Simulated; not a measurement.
## Squeezing and stretching Ga2S3

Reference cell: an entry of the Crystallography Open Database (COD) whose atoms were relaxed with PBE, the cell held.

```cif
data_Ga2S3
_symmetry_space_group_name_H-M 'Cc'
_symmetry_Int_Tables_number 9
_cell_length_a 11.1070
_cell_length_b 6.3950
_cell_length_c 7.0210
_cell_angle_alpha 90.000
_cell_angle_beta 121.170
_cell_angle_gamma 90.000
loop_
_atom_site_label
_atom_site_type_symbol
_atom_site_symmetry_multiplicity
_atom_site_Wyckoff_symbol
_atom_site_fract_x
_atom_site_fract_y
_atom_site_fract_z
Ga1 Ga 4 a 0.5415 0.9028 0.1242
Ga3 Ga 4 a 0.2001 0.9322 0.1158
S5 S 4 a 0.4923 0.5843 0.9804
S7 S 4 a 0.3385 0.9012 0.5026
S9 S 4 a 0.6770 0.0818 0.0098
```

One atom of each set is listed; the run and its k-mesh use a cell of 10 atoms with edges of 6.41, 6.41, 7.02 Å.

Computed with an electronic-structure code: DFT, PBE, plane waves and PAW, scalar-relativistic, 420 eV cutoff, Γ-centred 8×8×7 k-points, Fermi–Dirac smearing 0.02 eV.

The cell is scaled uniformly, and the ions relax again at each size.

| V/V₀ | pressure (GPa) | gap on the k-mesh (eV) |
| --- | --- | --- |
| 0.94 | 5.5 | 1.91 |
| 0.96 | 4.4 | 1.88 |
| 0.98 | 3.3 | 1.84 |
| 1.00 | 2.4 | 1.80 |
| 1.02 | 1.6 | 1.75 |
| 1.04 | 0.9 | 1.71 |
| 1.06 | ? | ? |

(1) Estimate the row at V/V₀ = 1.06 and the bulk modulus.

## Answers

(1) pressure (GPa): 0.2; gap on the k-mesh (eV): 1.67. Worked: a parabola in ln(V/V₀) through the other 6 rows gives 0.2 GPa there. It crosses zero pressure at V/V₀ = 1.068, the equilibrium volume of this functional, where the bulk modulus is B = −dP/d ln V = 29 GPa. The shape of the cell is held, so in this non-cubic crystal both values are those of uniform scaling, and B is an upper bound to the hydrostatic one. The gap falls as the cell grows, by 0.020 eV per per cent of volume.

PBE gaps are too small, by a third to a half in many semiconductors; their changes with volume are better.

Run times: 7 timed runs behind this (inputs of 10 atoms) took 56 s to 1.7 min of wall time each (median 93 s), on 4 threads of Intel Xeon Platinum 8488C (Sapphire Rapids). Launch command: `dft run input.yaml --threads 4 --pin off --max-ram 8192MiB --backend cpu --events-out ev --progress --plain --runs-dir out`. The hosts were shared with other jobs. The program was a development build.
